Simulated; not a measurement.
InRh under changes of volume

One of the cells (16.323 Å³/atom); the others are scaled copies at fixed shape and fractional positions:

```xyz
2
Lattice="3.1960 0.0000 0.0000 0.0000 3.1960 0.0000 0.0000 0.0000 3.1960" Properties=species:S:1:pos:R:3 pbc="T T T"
In    1.5980    1.5980    1.5980
Rh    0.0000    0.0000    0.0000
```

```yaml
Program: an electronic-structure code
Functional: PBE0
Potentials_or_basis: built-in PAW
Cutoff: "420 eV (not typed: the program's choice for these potentials)"
k_mesh: 4 × 4 × 4
Occupations: fermi-dirac, width 0.05 eV
Spin: no spin polarisation
```

| volume (Å³/atom) | energy over the lowest point (meV/atom) | pressure (GPa) |
| --- | --- | --- |
| 15.343 | 43.63 | 13.9 |
| 15.670 | 20.34 | 9.1 |
| 15.996 | 6.09 | 4.9 |
| 16.323 | 0.00 | 1.2 |
| 16.649 | ? | ? |
| 16.976 | 8.50 | -5.1 |
| 17.302 | 21.59 | -7.7 |

Question: What does the run at 16.649 Å³/atom give?

Answer: Energy over the lowest point 1.00 meV/atom; pressure -2.2 GPa.

Worked out: A Birch-Murnaghan fit of order 3 (a polynomial in V^(-2/3)) to the other rows has its minimum at 16.43 Å³/atom with B0 = V·E''(V) = 170 GPa and B' = 4.9. It gives 1.04 meV/atom at 16.649 Å³/atom, against the run's 1.00, and -dE/dV = -2.1 GPa, against -2.2.

Energies are extrapolated to zero smearing.

Caveats: all runs use coarse meshes; the PAW data sets come from PBE, with cores solved anew for the run's functional, which leaves a small shift of forces and pressure; the thresholds are loose for stress.

Time and hardware: 7 timed runs behind this (PBE0 single point; inputs of 2 atoms) took 40 to 56 s of wall time each (median 51 s), on 2 threads of Intel Xeon at 2.5 GHz (Skylake/Cascade Lake). Launch command: `dft run input.yaml --threads 2 --pin off --max-ram 5632MiB --backend cpu --events-out ev --progress --plain --runs-dir out`. The hosts were shared, so the times are rough. The program was a development build.
